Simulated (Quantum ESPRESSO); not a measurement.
# TlI (Pm-3m) in Quantum ESPRESSO: a series of runs

Aim: see how the results for TlI move with the level of theory and the settings. Levels: LDA, PBEsol, r2SCAN. Tasks: band structure.

All numbers are computed with Quantum ESPRESSO 7.5; they aren't measurements. Logs are shortened: lines on timing, memory, paths and dates and some standing lists are left out, and cuts for length are marked.

### 1 The structure

The structure is cubic, space group Pm-3m (No. 221). Conventional cell: a = 4.198 Å, b = 4.198 Å, c = 4.198 Å, α = 90.00°, β = 90.00°, γ = 90.00°. Around Tl (site symmetry m-3m) lie 8 I at 3.64 Å. I (site symmetry m-3m) has 8 Tl at 3.64 Å as nearest neighbours.

### 2 Band structure, LDA

pw.in reads:

```
&CONTROL
  calculation = 'scf'
  prefix = 'pwscf'
  outdir = './tmp'
  pseudo_dir = './pseudo'
  tprnfor = .true.
  tstress = .true.
  disk_io = 'low'
/
&SYSTEM
  ibrav = 0
  nat = 2
  ntyp = 2
  ecutwfc = 45
  ecutrho = 360
  nbnd = 16
  occupations = 'smearing'
  smearing = 'fd'
  degauss = 0.00367493
/
&ELECTRONS
  conv_thr = 4d-10
  electron_maxstep = 120
  mixing_beta = 0.5
/
ATOMIC_SPECIES
Tl   204.3800 tl_lda_v1.2.uspp.F.UPF
I    126.9045 i_lda_v1.uspp.F.UPF
CELL_PARAMETERS angstrom
   4.1980000000    0.0000000000    0.0000000000
   0.0000000000    4.1980000000    0.0000000000
   0.0000000000    0.0000000000    4.1980000000
ATOMIC_POSITIONS crystal
Tl     0.0000000000    0.0000000000    0.0000000000
I      0.5000000000    0.5000000000    0.5000000000
K_POINTS automatic
6 6 6 0 0 0
```

bands.in reads:

```
&CONTROL
  calculation = 'bands'
  prefix = 'pwscf'
  outdir = './tmp'
  pseudo_dir = './pseudo'
  disk_io = 'low'
  verbosity = 'high'
/
&SYSTEM
  ibrav = 0
  nat = 2
  ntyp = 2
  ecutwfc = 45
  ecutrho = 360
  nbnd = 16
  occupations = 'smearing'
  smearing = 'fd'
  degauss = 0.00367493
/
&ELECTRONS
  conv_thr = 1d-08
  electron_maxstep = 120
  mixing_beta = 0.5
  diago_full_acc = .true.
  startingwfc = 'random'
/
ATOMIC_SPECIES
Tl   204.3800 tl_lda_v1.2.uspp.F.UPF
I    126.9045 i_lda_v1.uspp.F.UPF
CELL_PARAMETERS angstrom
   4.1980000000    0.0000000000    0.0000000000
   0.0000000000    4.1980000000    0.0000000000
   0.0000000000    0.0000000000    4.1980000000
ATOMIC_POSITIONS crystal
Tl     0.0000000000    0.0000000000    0.0000000000
I      0.5000000000    0.5000000000    0.5000000000
K_POINTS crystal
60
 0.0000000000  0.0000000000  0.0000000000 1
 0.0000000000  0.0714285714  0.0000000000 1
 0.0000000000  0.1428571429  0.0000000000 1
 0.0000000000  0.2142857143  0.0000000000 1
 0.0000000000  0.2857142857  0.0000000000 1
 0.0000000000  0.3571428571  0.0000000000 1
 0.0000000000  0.4285714286  0.0000000000 1
 0.0000000000  0.5000000000  0.0000000000 1
 0.0714285714  0.5000000000  0.0000000000 1
 0.1428571429  0.5000000000  0.0000000000 1
 0.2142857143  0.5000000000  0.0000000000 1
 0.2857142857  0.5000000000  0.0000000000 1
 0.3571428571  0.5000000000  0.0000000000 1
 0.4285714286  0.5000000000  0.0000000000 1
 0.5000000000  0.5000000000  0.0000000000 1
 0.4545454545  0.4545454545  0.0000000000 1
 0.4090909091  0.4090909091  0.0000000000 1
 0.3636363636  0.3636363636  0.0000000000 1
 0.3181818182  0.3181818182  0.0000000000 1
 0.2727272727  0.2727272727  0.0000000000 1
 0.2272727273  0.2272727273  0.0000000000 1
 0.1818181818  0.1818181818  0.0000000000 1
 0.1363636364  0.1363636364  0.0000000000 1
 0.0909090909  0.0909090909  0.0000000000 1
 0.0454545455  0.0454545455  0.0000000000 1
 0.0000000000  0.0000000000  0.0000000000 1
 0.0357142857  0.0357142857  0.0357142857 1
 0.0714285714  0.0714285714  0.0714285714 1
 0.1071428571  0.1071428571  0.1071428571 1
 0.1428571429  0.1428571429  0.1428571429 1
 0.1785714286  0.1785714286  0.1785714286 1
 0.2142857143  0.2142857143  0.2142857143 1
 0.2500000000  0.2500000000  0.2500000000 1
 0.2857142857  0.2857142857  0.2857142857 1
 0.3214285714  0.3214285714  0.3214285714 1
 0.3571428571  0.3571428571  0.3571428571 1
 0.3928571429  0.3928571429  0.3928571429 1
 0.4285714286  0.4285714286  0.4285714286 1
 0.4642857143  0.4642857143  0.4642857143 1
 0.5000000000  0.5000000000  0.5000000000 1
 0.4545454545  0.5000000000  0.4545454545 1
 0.4090909091  0.5000000000  0.4090909091 1
 0.3636363636  0.5000000000  0.3636363636 1
 0.3181818182  0.5000000000  0.3181818182 1
 0.2727272727  0.5000000000  0.2727272727 1
 0.2272727273  0.5000000000  0.2272727273 1
 0.1818181818  0.5000000000  0.1818181818 1
 0.1363636364  0.5000000000  0.1363636364 1
 0.0909090909  0.5000000000  0.0909090909 1
 0.0454545455  0.5000000000  0.0454545455 1
 0.0000000000  0.5000000000  0.0000000000 1
 0.5000000000  0.5000000000  0.0000000000 1
 0.5000000000  0.5000000000  0.0625000000 1
 0.5000000000  0.5000000000  0.1250000000 1
 0.5000000000  0.5000000000  0.1875000000 1
 0.5000000000  0.5000000000  0.2500000000 1
 0.5000000000  0.5000000000  0.3125000000 1
 0.5000000000  0.5000000000  0.3750000000 1
 0.5000000000  0.5000000000  0.4375000000 1
 0.5000000000  0.5000000000  0.5000000000 1
```

Potentials or basis: GBRV 1.5 LDA.

On the command line:

```console
$ OMP_NUM_THREADS=1 mpirun -n 2 pw.x -nk 2 -in pw.in > pw.out
$ OMP_NUM_THREADS=1 mpirun -n 2 pw.x -nk 2 -in bands.in > bands.out
```

pw.out:

```text
This program is part of the open-source Quantum ESPRESSO suite
     for quantum simulation of materials; please cite
         "P. Giannozzi et al., J. Phys.:Condens. Matter 21 395502 (2009);
         "P. Giannozzi et al., J. Phys.:Condens. Matter 29 465901 (2017);
         "P. Giannozzi et al., J. Chem. Phys. 152 154105 (2020);
     in publications or presentations arising from this work. More details at

     Message from routine setup:
     using ibrav=0 with symmetry is DISCOURAGED, use correct ibrav instead

     K-points division:     npool     =       2
     Subspace diagonalization in iterative solution of the eigenvalue problem:
     a serial algorithm will be used

     G-vector sticks info
     --------------------
     sticks:   dense  smooth     PW     G-vecs:    dense   smooth      PW
     Sum        1789     885    277                57555    20341    3407

     Using Slab Decomposition

     bravais-lattice index     =            0
     lattice parameter (alat)  =       7.9331  a.u.
     unit-cell volume          =     499.2567 (a.u.)^3
     number of atoms/cell      =            2
     number of atomic types    =            2
     number of electrons       =        20.00
     number of Kohn-Sham states=           16
     kinetic-energy cutoff     =      45.0000  Ry
     charge density cutoff     =     360.0000  Ry
     scf convergence threshold =      4.0E-10
     mixing beta               =       0.5000
     number of iterations used =            8  plain     mixing
     Exchange-correlation= SLA  PZ   NOGX NOGC
                           (   1   1   0   0   0   0   0)

     celldm(1)=   7.933070  celldm(2)=   0.000000  celldm(3)=   0.000000
     celldm(4)=   0.000000  celldm(5)=   0.000000  celldm(6)=   0.000000

     crystal axes: (cart. coord. in units of alat)
               a(1) = (   1.000000   0.000000   0.000000 )
               a(2) = (   0.000000   1.000000   0.000000 )
               a(3) = (   0.000000   0.000000   1.000000 )

     reciprocal axes: (cart. coord. in units 2 pi/alat)
               b(1) = (  1.000000  0.000000  0.000000 )
               b(2) = (  0.000000  1.000000  0.000000 )
               b(3) = (  0.000000  0.000000  1.000000 )

     PseudoPot. # 1 for Tl read from file:
     tl_lda_v1.2.uspp.F.UPF
     Pseudo is Ultrasoft + core correction, Zval = 13.0
     Generated by new atomic code, or converted to UPF format
     Using radial grid of  899 points,  6 beta functions with:
                l(1) =   0
                l(2) =   0
                l(3) =   1
                l(4) =   1
                l(5) =   2
                l(6) =   2
     Q(r) pseudized with  6 coefficients,  rinner =    1.100   1.100   1.100
                                                       1.100   1.100

     PseudoPot. # 2 for I  read from file:
     i_lda_v1.uspp.F.UPF
     Pseudo is Ultrasoft + core correction, Zval =  7.0
     Generated by new atomic code, or converted to UPF format
     Using radial grid of  893 points,  6 beta functions with:
                l(1) =   0
                l(2) =   0
                l(3) =   1
                l(4) =   1
                l(5) =   2
                l(6) =   2
     Q(r) pseudized with  8 coefficients,  rinner =    1.500   1.500   1.500
                                                       1.500   1.500

     atomic species   valence    mass     pseudopotential
     Tl               13.00   204.38000     Tl( 1.00)
     I                 7.00   126.90450     I ( 1.00)

     48 Sym. Ops., with inversion, found

   Cartesian axes

     site n.     atom                  positions (alat units)
         1        Tl     tau(   1) = (   0.0000000   0.0000000   0.0000000  )
         2        I      tau(   2) = (   0.5000000   0.5000000   0.5000000  )

     number of k points=    20  Fermi-Dirac smearing, width (Ry)=  0.0037
                       cart. coord. in units 2pi/alat
        k(    1) = (   0.0000000   0.0000000   0.0000000), wk =   0.0092593
        k(    2) = (   0.0000000   0.0000000   0.1666667), wk =   0.0555556
        k(    3) = (   0.0000000   0.0000000   0.3333333), wk =   0.0555556
        k(    4) = (   0.0000000   0.0000000  -0.5000000), wk =   0.0277778
        k(    5) = (   0.0000000   0.1666667   0.1666667), wk =   0.1111111
        k(    6) = (   0.0000000   0.1666667   0.3333333), wk =   0.2222222
[... 12 lines left out ...]
        k(   19) = (   0.3333333  -0.5000000  -0.5000000), wk =   0.0555556
        k(   20) = (  -0.5000000  -0.5000000  -0.5000000), wk =   0.0092593

     Dense  grid:    57555 G-vectors     FFT dimensions: (  48,  48,  48)

     Smooth grid:    20341 G-vectors     FFT dimensions: (  36,  36,  36)

     Check: negative core charge=   -0.000002

     Initial potential from superposition of free atoms

     starting charge      19.9965, renormalised to      20.0000

     negative rho (up, down):  4.554E-02 0.000E+00
     Starting wfcs are   13 randomized atomic wfcs +    3 random wfcs

     Self-consistent Calculation

     iteration #  1     ecut=    45.00 Ry     beta= 0.50
     Davidson diagonalization with overlap
     ethr =  1.00E-02,  avg # of iterations =  5.8

     Threshold (ethr) on eigenvalues was too large:
     Diagonalizing with lowered threshold

     Davidson diagonalization with overlap
     ethr =  1.42E-04,  avg # of iterations =  4.5

     negative rho (up, down):  4.530E-02 0.000E+00

     total energy              =    -209.62803528 Ry
     estimated scf accuracy    <       0.02862316 Ry

     iteration #  2     ecut=    45.00 Ry     beta= 0.50
     Davidson diagonalization with overlap
     ethr =  1.43E-04,  avg # of iterations =  2.5
[... 10 lines left out ...]
     negative rho (up, down):  4.521E-02 0.000E+00

     total energy              =    -209.63517337 Ry
     estimated scf accuracy    <       0.00028142 Ry

     iteration #  4     ecut=    45.00 Ry     beta= 0.50
     Davidson diagonalization with overlap
     c_bands:  1 eigenvalues not converged
     c_bands:  1 eigenvalues not converged
     ethr =  1.41E-06,  avg # of iterations =  4.8

     negative rho (up, down):  4.518E-02 0.000E+00

     total energy              =    -209.63522764 Ry
     estimated scf accuracy    <       0.00001588 Ry

     iteration #  5     ecut=    45.00 Ry     beta= 0.50
     Davidson diagonalization with overlap
     ethr =  7.94E-08,  avg # of iterations =  5.2
[... 42 lines left out ...]
     iteration # 10     ecut=    45.00 Ry     beta= 0.50
     Davidson diagonalization with overlap
     ethr =  3.37E-12,  avg # of iterations =  5.2

     negative rho (up, down):  4.515E-02 0.000E+00

     End of self-consistent calculation

          k = 0.0000 0.0000 0.0000 (  2517 PWs)   bands (ev):

    -6.9594  -5.3320  -5.3320  -5.2237  -5.2237  -5.2237   0.2631   3.9033
     3.9033   3.9033  10.5977  10.5977  11.2345  11.2345  11.2345  14.7863

          k = 0.0000 0.0000 0.1667 (  2557 PWs)   bands (ev):

    -6.8780  -5.3304  -5.3100  -5.2340  -5.2340  -5.2229  -0.0026   3.9585
     4.0408   4.0408   9.5082  10.7591  10.7817  10.7817  11.9743  16.0369
[... 28 lines left out ...]
    -6.5793  -5.2946  -5.2487  -5.2454  -5.2223  -5.1735  -0.1198   2.4218
     3.7630   4.5690   8.2296   9.7554  10.2417  12.4811  14.0740  14.1932

          k = 0.0000 0.3333-0.5000 (  2560 PWs)   bands (ev):

    -6.5401  -5.2895  -5.2555  -5.2446  -5.2019  -5.1371   0.0004   2.4794
     2.9207   4.6469   8.7904   9.4191  10.3317  12.3416  13.9894  14.2643

          k = 0.0000-0.5000-0.5000 (  2544 PWs)   bands (ev):

    -6.5210  -5.2829  -5.2526  -5.2526  -5.1819  -5.0859   0.5756   2.0445
     2.0445   4.6864   9.5261   9.5261  10.7873  11.6771  13.3763  13.8343

          k = 0.1667 0.1667 0.1667 (  2557 PWs)   bands (ev):

    -6.7453  -5.2958  -5.2958  -5.2422  -5.2422  -5.2211  -0.1241   3.4832
     3.4832   4.9053   8.9275   9.7770   9.7770  12.4665  12.4665  15.6737

          k = 0.1667 0.1667 0.3333 (  2544 PWs)   bands (ev):
[... 11 lines left out ...]
    -6.5243  -5.2719  -5.2657  -5.2597  -5.2209  -5.1673   0.0382   2.6137
     3.7045   3.9690   8.0896   8.9078   9.7444  13.1546  14.2105  14.5891

          k = 0.1667 0.3333-0.5000 (  2552 PWs)   bands (ev):

    -6.4793  -5.2751  -5.2646  -5.2582  -5.2004  -5.1491   0.1911   2.6355
     2.9918   4.1051   8.0515   8.5304   9.9893  12.8681  14.1995  14.5709

          k = 0.1667-0.5000-0.5000 (  2524 PWs)   bands (ev):

    -6.4466  -5.2680  -5.2680  -5.2571  -5.1814  -5.1291   0.7254   2.2506
     2.2506   4.2065   8.5611   8.5611   9.0469  12.7628  14.9615  14.9615

          k = 0.3333 0.3333 0.3333 (  2533 PWs)   bands (ev):

    -6.4082  -5.2872  -5.2872  -5.2190  -5.2190  -5.1775   0.4339   3.0863
     3.0863   3.4291   7.5493   7.5493   9.0408  14.1285  15.0865  15.0865

          k = 0.3333 0.3333-0.5000 (  2528 PWs)   bands (ev):

    -6.3467  -5.3007  -5.2853  -5.2181  -5.1951  -5.1941   0.6974   2.8998
     2.9811   3.4023   6.8938   7.6084   8.3841  14.6845  15.3480  15.7899

          k = 0.3333-0.5000-0.5000 (  2516 PWs)   bands (ev):

    -6.2734  -5.2984  -5.2984  -5.2388  -5.2056  -5.1805   1.0913   2.7668
     2.7668   3.4453   7.0860   7.0860   7.1468  15.2835  16.6716  16.6716

          k =-0.5000-0.5000-0.5000 (  2512 PWs)   bands (ev):

    -6.1664  -5.3134  -5.3134  -5.3134  -5.1800  -5.1800   1.3257   3.1251
     3.1251   3.1251   6.3701   6.3701   6.3701  17.4773  17.4773  17.4773

     the Fermi energy is     5.6641 ev

!    total energy              =    -209.63523373 Ry
     estimated scf accuracy    <          7.9E-11 Ry
     smearing contrib. (-TS)   =      -0.00000000 Ry
     internal energy E=F+TS    =    -209.63523373 Ry

     The total energy is F=E-TS. E is the sum of the following terms:
     one-electron contribution =     -33.76941582 Ry
     hartree contribution      =      29.74255242 Ry
     xc contribution           =    -109.24174670 Ry
     ewald contribution        =     -96.36662363 Ry

     convergence has been achieved in  10 iterations

     negative rho (up, down):  4.515E-02 0.000E+00

     Forces acting on atoms (cartesian axes, Ry/au):

     atom    1 type  1   force =     0.00000000    0.00000000    0.00000000
     atom    2 type  2   force =     0.00000000    0.00000000    0.00000000

     Total force =     0.000000     Total SCF correction =     0.000000

     Computing stress (Cartesian axis) and pressure

     negative rho (up, down):  4.515E-02 0.000E+00
          total   stress  (Ry/bohr**3)                   (kbar)     P=      -22.82
  -0.00015514   0.00000000   0.00000000          -22.82        0.00        0.00
   0.00000000  -0.00015514   0.00000000            0.00      -22.82        0.00
   0.00000000   0.00000000  -0.00015514            0.00        0.00      -22.82

=------------------------------------------------------------------------------=
   JOB DONE.
=------------------------------------------------------------------------------=
```

Run time: 33 s. Hardware: 2 MPI ranks of Intel Xeon Platinum 8488C (Sapphire Rapids), shared host; peak memory 0.32 GiB.

What came out:

```
Free energy             : -2852.2327 eV
Pressure                : -2.3 GPa
Band gap on the k mesh  : 1.46 eV, indirect (least direct gap 1.81 eV)
Band gap along the path : 1.47 eV, indirect (least direct gap 1.81 eV)
```

Levels at the corners of the path, in eV from the valence-band top:
```
point  band 8  band 9  band 10  band 11  band 12  band 13
    Γ   -1.00   -1.00    -1.00     5.70     5.70     6.33
    X   -0.37   -0.37    -0.10     1.71     4.58     4.58
    M   -2.86   -2.86    -0.22     4.62     4.62     5.89
    Γ   -1.00   -1.00    -1.00     5.70     5.70     6.33
    R   -1.78   -1.78    -1.78     1.47     1.47     1.47
    X   -0.37   -0.37    -0.10     1.71     4.58     4.58
    M   -2.86   -2.86    -0.22     4.62     4.62     5.89
    R   -1.78   -1.78    -1.78     1.47     1.47     1.47
```

Caveat: some levels on the path didn't converge; spin-orbit coupling is left out, which as a rule narrows the gap of such compounds by several tenths of an eV. Expect the measured gap to be larger: semilocal functionals such as LDA lack the derivative discontinuity.

### 3 Band structure, PBEsol

Changes to pw.in since step 2:

```diff
@@ -26,4 +26,4 @@
 ATOMIC_SPECIES
-Tl   204.3800 tl_lda_v1.2.uspp.F.UPF
-I    126.9045 i_lda_v1.uspp.F.UPF
+Tl   204.3800 tl_pbesol_v1.2.uspp.F.UPF
+I    126.9045 i_pbesol_v1.uspp.F.UPF
 CELL_PARAMETERS angstrom
```

Changes to bands.in since step 2:

```diff
@@ -27,4 +27,4 @@
 ATOMIC_SPECIES
-Tl   204.3800 tl_lda_v1.2.uspp.F.UPF
-I    126.9045 i_lda_v1.uspp.F.UPF
+Tl   204.3800 tl_pbesol_v1.2.uspp.F.UPF
+I    126.9045 i_pbesol_v1.uspp.F.UPF
 CELL_PARAMETERS angstrom
```

Potentials or basis: GBRV 1.5 PBEsol.

On the command line:

```console
$ OMP_NUM_THREADS=1 mpirun -n 2 pw.x -nk 2 -in pw.in > pw.out
$ OMP_NUM_THREADS=1 mpirun -n 2 pw.x -nk 2 -in bands.in > bands.out
```

pw.out:

```text
This program is part of the open-source Quantum ESPRESSO suite
     for quantum simulation of materials; please cite
         "P. Giannozzi et al., J. Phys.:Condens. Matter 21 395502 (2009);
         "P. Giannozzi et al., J. Phys.:Condens. Matter 29 465901 (2017);
         "P. Giannozzi et al., J. Chem. Phys. 152 154105 (2020);
     in publications or presentations arising from this work. More details at

     Message from routine setup:
     using ibrav=0 with symmetry is DISCOURAGED, use correct ibrav instead

     K-points division:     npool     =       2
     Subspace diagonalization in iterative solution of the eigenvalue problem:
     a serial algorithm will be used

     G-vector sticks info
     --------------------
     sticks:   dense  smooth     PW     G-vecs:    dense   smooth      PW
     Sum        1789     885    277                57555    20341    3407

     Using Slab Decomposition
[... 296 lines left out ...]
    -6.0358  -5.1227  -5.1227  -5.0587  -5.0333  -5.0086   1.3950   2.9454
     2.9454   3.6174   7.3330   7.3330   7.4037  15.4820  16.8848  16.8848

          k =-0.5000-0.5000-0.5000 (  2512 PWs)   bands (ev):

    -5.9237  -5.1375  -5.1375  -5.1375  -5.0081  -5.0081   1.6335   3.2957
     3.2957   3.2957   6.6218   6.6218   6.6218  17.6997  17.6997  17.6997

     the Fermi energy is     5.8886 ev

!    total energy              =    -209.92356715 Ry
     estimated scf accuracy    <          1.2E-10 Ry
     smearing contrib. (-TS)   =      -0.00000000 Ry
     internal energy E=F+TS    =    -209.92356715 Ry

     The total energy is F=E-TS. E is the sum of the following terms:
     one-electron contribution =     -33.72583060 Ry
     hartree contribution      =      29.77199885 Ry
     xc contribution           =    -109.60311177 Ry
     ewald contribution        =     -96.36662363 Ry

     convergence has been achieved in  10 iterations

     negative rho (up, down):  4.602E-02 0.000E+00

     Forces acting on atoms (cartesian axes, Ry/au):

     atom    1 type  1   force =     0.00000000    0.00000000    0.00000000
     atom    2 type  2   force =     0.00000000    0.00000000    0.00000000

     Total force =     0.000000     Total SCF correction =     0.000000

     Computing stress (Cartesian axis) and pressure

     negative rho (up, down):  4.602E-02 0.000E+00
          total   stress  (Ry/bohr**3)                   (kbar)     P=       -9.92
  -0.00006744   0.00000000   0.00000000           -9.92        0.00        0.00
   0.00000000  -0.00006744   0.00000000            0.00       -9.92        0.00
   0.00000000   0.00000000  -0.00006744            0.00        0.00       -9.92

=------------------------------------------------------------------------------=
   JOB DONE.
=------------------------------------------------------------------------------=
```

Wall time 32 s (2 MPI ranks of Intel Xeon Platinum 8488C (Sapphire Rapids), shared host); peak memory 0.34 GiB.

Results:

* Free energy: -2856.1556 eV
* Pressure: -1.0 GPa
* Band gap on the k mesh: 1.52 eV, indirect (least direct gap 1.87 eV)
* Band gap along the path: 1.52 eV, indirect (least direct gap 1.87 eV)

Levels at the corners of the path, in eV from the valence-band top:
| point | band 7 | band 8 | band 9 | band 10 | band 11 | band 12 | band 13 | band 14 |
| --- | --- | --- | --- | --- | --- | --- | --- | --- |
| Γ | -4.53 | -1.01 | -1.01 | -1.01 | 5.67 | 5.67 | 6.43 | 6.43 |
| X | -5.65 | -0.39 | -0.39 | -0.08 | 1.78 | 4.65 | 4.65 | 6.61 |
| M | -4.23 | -2.87 | -2.87 | -0.24 | 4.70 | 4.70 | 5.99 | 6.76 |
| Γ | -4.53 | -1.01 | -1.01 | -1.01 | 5.67 | 5.67 | 6.43 | 6.43 |
| R | -3.47 | -1.80 | -1.80 | -1.80 | 1.52 | 1.52 | 1.52 | 12.60 |
| X | -5.65 | -0.39 | -0.39 | -0.08 | 1.78 | 4.65 | 4.65 | 6.61 |
| M | -4.23 | -2.87 | -2.87 | -0.24 | 4.70 | 4.70 | 5.99 | 6.76 |
| R | -3.47 | -1.80 | -1.80 | -1.80 | 1.52 | 1.52 | 1.52 | 12.60 |

Caveat: some levels on the path didn't converge; spin-orbit coupling is left out, which as a rule narrows the gap of such compounds by several tenths of an eV.

(Part 1 of 2 ends here.)
